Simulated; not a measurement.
A crystal relaxed with r2SCAN+rVV10 has space group P3m1 (No. 156) and a = 4.284 Å, c = 6.610 Å.

```
atom  site       x       y       z
  Bi    1a  0.0000  0.0000  0.0071
  Xx    1b  0.3333  0.6667  0.2695
  Br    1c  0.6667  0.3333  0.7234
```

r2SCAN gives an indirect gap of 1.45 eV, from H–A (0.92 of the way from H) to A; the least direct gap is 1.46 eV at A. Least and direct gap differ so little that the kind isn't settled. HSE06 gives an indirect gap of 1.70 eV, from H–A (0.92 of the way from H) to A; the least direct gap is 1.71 eV at A. Least and direct gap differ so little that the kind isn't settled. Meshes: r2SCAN 12×12×4, HSE06 6×6×4. r2SCAN's ε∞ is 10.7 along x and y, 6.2 along z.

Q: Which element is Xx?
A. S
B. O
C. Se
D. Te

A: D. Xx is Te: BiTeBr (P3m1) from a database of computed structures. Bi is surrounded by 3 Te at 3.02 Å and 3 Br at 3.10 Å; Te is surrounded by 3 Bi at 3.02 Å; Br is surrounded by 3 Bi at 3.10 Å.

The values are computed, spin-unpolarised, and not measurements.

Spin-orbit coupling is left out; in compounds of Pb, Bi, Tl or Hg it can lower a gap by up to about 1 eV, split its edges or invert the bands.

Where an edge lies off the special points, it is a point of the mesh or the k point where a search put PBE's edge or least direct gap, reused for the other functionals, whose own edges may lie a little apart.

The meshes of the hybrids are coarse, so their gaps aren't converged to the digits shown.

Timing: 8 timed runs behind this (inputs of 3 atoms) took 6.2 s to 2.1 min of wall time each (median 36 s), on 2 threads of AMD EPYC 7R13 (Zen 3), plus one NVIDIA H100 GPU for 2 of the runs. Among them: PBE band structure, 10 s on 2 threads; HSE06 single point, 2 min on one NVIDIA H100 GPU, with 2 threads. The times give a sense of scale, and aren't a controlled comparison. The hosts were shared, and the program was a development build.
